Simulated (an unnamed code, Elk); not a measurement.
## ZnCu: a sweep of one setting

```
CELL_PARAMETERS angstrom
2.94500 0.00000 0.00000
0.00000 2.94500 0.00000
0.00000 0.00000 2.94500
ATOMIC_POSITIONS crystal
Zn 0.50000 0.50000 0.50000
Cu 0.00000 0.00000 0.00000
```

Atom numbers follow the list: Zn1, Cu2.

The cell is COD entry 9008814, as deposited and not checked against the literature; nothing was relaxed.

Sphere radii of the base run: Zn 2.22, Cu 2.22 bohr.

The calculation used DFT, PBE, all-electron APW+lo, Dirac cores, scalar-relativistic bands in Elk 11.2.3 with local patches.

Settings: a Γ-centred 11×11×11 k mesh, Fermi–Dirac smearing of 0.0816 eV, R·Kmax = 8 on the mean sphere radius, lmax = 10, no spin polarisation; the unnamed code's LAPW agrees with Elk's plain run of this crystal in finding no gap (where the two part, Elk's levels and gaps are left out). One setting is then changed at a time.

```
    core and inner sphere  free energy less the base's (meV/atom)  Zn1 1s below the Fermi level (eV)  charge in the sphere of Zn1 (e)  loops  basis size at Γ
          as above (base)                                     0.0                            9520.43                           28.631     19              191
                lmaxi = 2                                     0.0                            9520.43                           28.631     19              191
Cu 3p moved into the core                                       ?                            9520.43                           28.632     19              188
Zn 3p moved into the core                                       ?                            9520.15                           28.633     19              188
```

(1) What belongs in the row "Zn 3p moved into the core", column "free energy less the base's (meV/atom)"?

(2) Fill in "free energy less the base's (meV/atom)" for the row "Cu 3p moved into the core".

Answers

(1) -108.

(2) -83.1.

Wall times with 2 atoms in the input: unnamed code, 44 s, on one thread. Some hosts were shared, so the times are rough. The unnamed code was a development build.
